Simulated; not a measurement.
**CaF2 — electrostatic potentials at the F nuclei**

Cell: a Materials Project structure (computed, not necessarily an observed phase), atoms as given.

```cif
data_CaF2
_symmetry_space_group_name_H-M 'Pnma'
_symmetry_Int_Tables_number 62
_cell_length_a 5.9291
_cell_length_b 3.5636
_cell_length_c 6.9918
_cell_angle_alpha 90.000
_cell_angle_beta 90.000
_cell_angle_gamma 90.000
loop_
_atom_site_label
_atom_site_type_symbol
_atom_site_symmetry_multiplicity
_atom_site_Wyckoff_symbol
_atom_site_fract_x
_atom_site_fract_y
_atom_site_fract_z
Ca Ca 4 c 0.2491 0.2500 0.8881
F5 F 4 c 0.4786 0.2500 0.1657
F9 F 4 c 0.6435 0.7500 0.4265
```

One atom of each set is listed.

All values are calculated (DFT, PBE, plane waves and PAW, scalar-relativistic, 420 eV cutoff, Γ-centred 4×6×3 k-points, Fermi–Dirac smearing 0.02 eV), not measured.

The potential at a nucleus is that of all electrons and the other nuclei. A higher potential binds the core electrons more strongly, so differences between sites of one element are the initial-state part of core-level shifts.

**Question.** Rank the F sites by the potential at the nucleus, lowest first, and give each against the lowest.
A. F5: 5 Ca at 2.37–2.72 Å
B. F9: 4 Ca at 2.29–2.34 Å

**Answer.** A (0.00 V), B (0.20 V).

Time and hardware: the run behind this (12 atoms in its input) took 10 s of wall time on one thread of Intel Xeon Platinum 8375C (Ice Lake). Launch command: `dft run input.yaml --threads 1 --pin off --max-ram 2560MiB --backend cpu --events-out ev --progress --plain --runs-dir out`. The host was shared, so the time is rough. The program was a development build.
